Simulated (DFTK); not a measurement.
The system is GaP.

```xyz
4
Lattice="3.8417 0.0000 0.0000 -1.9209 3.3270 0.0000 0.0000 0.0000 6.3329" Properties=species:S:1:pos:R:3 pbc="T T T"
Ga    0.0000    2.2180    0.0003
Ga    1.9209    1.1090    3.1668
P     0.0000    2.2180    2.3682
P     1.9209    1.1090    5.5346
```

Measurements of this composition are mostly on another form, of space group No. 216.

Base run:

```yaml
Program: DFTK 0.8.2
Functional: PBE
Potentials_or_basis: dojo.nc.sr.pbe.v0_4_1.standard.upf (PBE)
Cutoff: 1088 eV
k_mesh: 6 × 6 × 3
Occupations: fermi-dirac, width 0.05 eV
Spin: no spin polarisation
```

Its results: band gap on the k mesh 1.36 eV, direct.

**Question.** The run is repeated on the same cell with these changes: functional from PBE to PBEsol; potentials or basis from dojo.nc.sr.pbe.v0_4_1.standard.upf (PBE) to SG15 1.2 (PBE); cutoff from 1088 eV to 952 eV. What comes out?

**Answer.** Band gap on the k mesh 1.25 eV, direct.

Wall-clock times with 4 atoms in the input: PBEsol band structure, 10 min; PBE band structure, 12 min. They ran on one thread of AMD EPYC 7571. Launch command: `julia --threads=1 run.jl`. Each time covers all that its run computed. The hosts were shared with other jobs, which can slow a run.
